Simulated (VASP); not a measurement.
# CdO (P6_3mc) in VASP: further runs, part 3 of 3

VASP 6.6.1. The steps go on from the part before.

### Step 4. Elastic constants, PBE

File POSCAR:

```
CdO
1.0
    3.6438946123      0.0000000000      0.0000000000
   -1.8219473062      3.1557053030      0.0000000000
    0.0000000000      0.0000000000      5.7284941100
Cd O
2 2
Direct
    0.3333333333      0.6666666667      0.9986615200
    0.6666666667      0.3333333333      0.4986615200
    0.3333333333      0.6666666667      0.3862384800
    0.6666666667      0.3333333333      0.8862384800
```

File INCAR.step1:

```
PREC = Accurate
ENCUT = 600
EDIFF = 1E-8
ISMEAR = 0
SIGMA = 0.02
LREAL = False
LASPH = True
NELM = 80
ALGO = Fast
ISIF = 3
LWAVE = False
LCHARG = False
GGA = PE
IBRION = 2
NSW = 40
EDIFFG = -0.002
```

File INCAR.step2:

```
PREC = Accurate
ENCUT = 600
EDIFF = 1E-8
ISMEAR = 0
SIGMA = 0.02
LREAL = False
LASPH = True
NELM = 80
ALGO = Fast
ISIF = 3
LWAVE = False
LCHARG = False
GGA = PE
IBRION = 6
NFREE = 2
POTIM = 0.015
NSW = 1
```

File KPOINTS:

```
Automatic mesh
0
Gamma
  6 6 4
```

Potentials or basis: VASP PAW PBE potentials, release 64 (Cd, O).

Launch:

```
$ cat potpaw_PBE.64/Cd/POTCAR potpaw_PBE.64/O/POTCAR > POTCAR
$ cp INCAR.step1 INCAR
$ mpirun -np 1 vasp_std > vasp.out
$ cp CONTCAR POSCAR
$ cp INCAR.step2 INCAR
$ mpirun -np 1 vasp_std > vasp.out
```

OUTCAR:

```text
PREC = Accurate
   ENCUT = 600
   EDIFF = 1E-8
   ISMEAR = 0
   LREAL = False
   LASPH = True
   NELM = 80
   ISIF = 3
   GGA = PE
   IBRION = 6
   NFREE = 2
   POTIM = 0.015
   NSW = 1

 ion  position               nearest neighbor table
   1  0.333  0.667  1.000-   4 2.23   4 2.23   4 2.23   3 2.24   2 3.60   2 3.60   2 3.60   2 3.60
                             2 3.60   2 3.60
   2  0.667  0.333  0.500-   3 2.23   3 2.23   3 2.23   4 2.24   1 3.60   1 3.60   1 3.60   1 3.60
                             1 3.60   1 3.60
   3  0.333  0.667  0.385-   2 2.23   2 2.23   2 2.23   1 2.24
   4  0.667  0.333  0.885-   1 2.23   1 2.23   1 2.23   2 2.24

  LATTYP: Found a hexagonal cell.
 ALAT       =     3.6813356051
 C/A-ratio  =     1.5805407262

  Lattice vectors:

 A1 = (   3.6813356051,  -0.0000000000,   0.0000000000)
[... 2111 lines left out ...]
 INTERNAL STRAIN TENSOR FOR ION    4 for displacements in x,y,z  (eV/Angst):
          X           Y           Z          XY          YZ          ZX
  --------------------------------------------------------------------------------
  x    -0.00000     0.00000     0.00000     6.99312    -0.00000     3.69661
  y     6.99312    -6.99312     0.00000     0.00000     3.69661    -0.00000
  z     3.58348     3.58348    -8.10379    -0.00000     0.00000     0.00000

 Eigenvectors and eigenvalues of the dynamical matrix
 ----------------------------------------------------

   1 f  =   12.641345 THz    79.427914 2PiTHz  421.669885 cm-1    52.280379 meV
             X         Y         Z           dx          dy          dz
     -0.000000  2.125420  5.815814    -0.000000   -0.000000    0.081875
      1.840668  1.062710  2.906563     0.000000    0.000000   -0.081875
     -0.000000  2.125420  2.242228    -0.000000   -0.000000   -0.702351
      1.840668  1.062710  5.151478     0.000000    0.000000    0.702351
[... 71 lines left out ...]
  12 f/i=    0.003987 THz     0.025053 2PiTHz    0.133000 cm-1     0.016490 meV
             X         Y         Z           dx          dy          dz
     -0.000000  2.125420  5.815814     0.000000   -0.000000   -0.661701
      1.840668  1.062710  2.906563     0.000000   -0.000000   -0.661701
     -0.000000  2.125420  2.242228     0.000000   -0.000000   -0.249303
      1.840668  1.062710  5.151478     0.000000   -0.000000   -0.249303

--------------------------------------------------------------------------------------------------------

 ELASTIC MODULI CONTR FROM IONIC RELAXATION (kBar)
 Direction    XX          YY          ZZ          XY          YZ          ZX
 --------------------------------------------------------------------------------
 XX        -488.2187    220.7609    302.1551      0.0000      0.0000      0.0000
 YY         220.7609   -488.2187    302.1551      0.0000     -0.0000     -0.0000
 ZZ         302.1551    302.1551   -682.7073     -0.0000     -0.0000      0.0000
 XY           0.0000      0.0000     -0.0000   -354.4898      0.0000     -0.0000
 YZ          -0.0000     -0.0000     -0.0000     -0.0000   -116.2386      0.0000
 ZX           0.0000     -0.0000      0.0000     -0.0000      0.0000   -116.2386
 --------------------------------------------------------------------------------

 TOTAL ELASTIC MODULI (kBar)
 Direction    XX          YY          ZZ          XY          YZ          ZX
 --------------------------------------------------------------------------------
 XX        1222.7213    881.4225    766.7251     -0.0000      0.0000      0.0000
 YY         881.4225   1222.7213    766.7251     -0.0000     -0.0000     -0.0000
 ZZ         766.7251    766.7251   1037.3984     -0.0000     -0.0000      0.0000
 XY          -0.0000     -0.0000     -0.0000    170.6494      0.0000     -0.0000
 YZ          -0.0000     -0.0000     -0.0000     -0.0000    179.4653     -0.0000
 ZX           0.0000     -0.0000      0.0000     -0.0000     -0.0000    179.4653
 --------------------------------------------------------------------------------
```

OUTCAR.step1:

```text
PREC = Accurate
   ENCUT = 600
   EDIFF = 1E-8
   ISMEAR = 0
   LREAL = False
   LASPH = True
   NELM = 80
   ISIF = 3
   GGA = PE
   IBRION = 2
   NSW = 40
[... 1463 lines left out ...]
  free energy    TOTEN  =       -15.43392973 eV

  energy without entropy =      -15.43377301  energy(sigma->0) =      -15.43385137

 E-fermi :   0.0584     XC(G=0):  -9.9236

 val. band max:        0.0583577127   @ k =   0.0000   0.0000   0.0000
 cond. band min:       0.0583581497   @ k =   0.0000   0.0000   0.0000
 fundamental gap:      0.0000004370
 Fermi energy:         0.0583579651
[... 554 lines left out ...]
  FREE ENERGIE OF THE ION-ELECTRON SYSTEM (eV)
  ---------------------------------------------------
  free  energy   TOTEN  =       -15.4339297285 eV

  energy  without entropy=      -15.4337730073  energy(sigma->0) =      -15.43385137

 reached required accuracy - stopping structural energy minimisation
```

OSZICAR.step1:

```text
N       E                     dE             d eps       ncg     rms          rms(c)
DAV:   1     0.322575149363E+03    0.32258E+03   -0.21594E+04   924   0.182E+03
DAV:   2     0.118528913565E+01   -0.32139E+03   -0.31128E+03  1026   0.442E+02
DAV:   3    -0.192542455953E+02   -0.20440E+02   -0.20328E+02  1062   0.115E+02
DAV:   4    -0.194344516476E+02   -0.18021E+00   -0.18012E+00  1008   0.116E+01
[... 150 lines left out ...]
RMM:   3    -0.154339322987E+02    0.63552E-05   -0.26999E-05   926   0.406E-02    0.112E-02
RMM:   4    -0.154339299102E+02    0.23885E-05   -0.59884E-06   930   0.175E-02    0.487E-03
RMM:   5    -0.154339297627E+02    0.14753E-06   -0.10756E-06   937   0.691E-03    0.180E-03
RMM:   6    -0.154339297328E+02    0.29860E-07   -0.13601E-07   848   0.223E-03    0.821E-04
RMM:   7    -0.154339297285E+02    0.43515E-08   -0.28075E-08   591   0.962E-04
  14 F= -.15433930E+02 E0= -.15433851E+02  d E =-.452460E-04
```

It took 12 min on 1 thread of Intel Xeon 6975P-C (Granite Rapids), shared host; peak memory 0.39 GiB.

Results:

```
Relaxed volume                                          : 17.07 Å³/atom
Relaxed cell                                            : a = 3.681 Å, b = 3.681 Å, c = 5.819 Å, α = 90.00°, β = 90.00°, γ = 120.00°
Space group after relaxing (to 0.05 Å)                  : P6_3mc (No. 186)
Voigt bulk modulus                                      : 92 GPa
Highest phonon frequency at Γ, LO-TO splitting left out : 422 cm⁻¹
```

Step by step:
```csv
step,energy change (eV),largest force (eV/Å),pressure (GPa),volume (Å³)
1,0.0000,0.0098,3.58,65.87
2,-0.0200,0.0095,-1.52,69.44
3,-0.0257,0.0032,0.01,68.25
4,-0.0257,0.0035,-0.06,68.30
5,-0.0257,0.0078,0.03,68.24
6,-0.0257,0.0087,0.04,68.23
7,-0.0258,0.0092,0.03,68.24
8,-0.0258,0.0109,-0.02,68.29
9,-0.0258,0.0139,-0.12,68.38
10,-0.0258,0.0120,-0.05,68.32
11,-0.0258,0.0093,-0.04,68.31
12,-0.0259,0.0049,-0.02,68.30
13,-0.0259,0.0040,0.02,68.28
14,-0.0259,0.0003,0.00,68.29
```

Final structure:
```
CELL_PARAMETERS angstrom
3.68134 0.00000 0.00000
-1.84067 3.18813 0.00000
0.00000 0.00000 5.81850
ATOMIC_POSITIONS crystal
Cd 0.33333 0.66667 0.99954
Cd 0.66667 0.33333 0.49954
O 0.33333 0.66667 0.38536
O 0.66667 0.33333 0.88536
```

Phonon frequencies in cm⁻¹ (negative: imaginary):
| q point | frequencies |
| --- | --- |
| (0.000, 0.000, 0.000) | 0 0 0 56 56 160 296 327 327 354 354 422 |

Elastic tensor in Voigt notation (GPa, in the Cartesian axes of the cell as first typed):
```
122  88  77   0   0   0
 88 122  77   0   0   0
 77  77 104   0   0   0
  0   0   0  18   0   0
  0   0   0   0  18   0
  0   0   0   0   0  17
```

Clamped-ion elastic tensor (GPa):
```
171  66  46   0   0   0
 66 171  46   0   0   0
 46  46 172   0   0   0
  0   0   0  30   0   0
  0   0   0   0  30   0
  0   0   0   0   0  53
```

### Step 5. The reference run

An earlier run on the cell as given: functional PBE; potentials or basis VASP PAW PBE potentials, release 64 (Cd, O); cutoff 520 eV; k mesh 8 × 8 × 5; occupations fermi-dirac, width 0.05 eV; no spin polarisation.

- Pressure: 3.8 GPa
- Largest force: 0.010 eV/Å
- Band gap on the k mesh: none (metal or under the smearing width)

### Step 6. Overview

```csv
task,cell,k mesh,cutoff (eV),smearing,ions in elastic constants,gap on the mesh (eV),pressure (GPa),largest force (eV/Å)
core levels,as given,8 × 8 × 5,520,gaussian 0.02 eV,-,none,3.8,0.01
phonons,relaxed,6 × 6 × 4,600,gaussian 0.02 eV,-,-,-,-
elastic constants,relaxed,6 × 6 × 4,600,gaussian 0.02 eV,relaxed,-,-,-
single point,as given,8 × 8 × 5,520,fermi-dirac 0.05 eV,-,none,3.8,0.01
```

Alike in all rows: level PBE; potentials or basis VASP PAW PBE potentials, release 64 (Cd, O); no spin polarisation.

Total energies depend on the potentials used, so only differences within one code and one set of settings carry meaning.
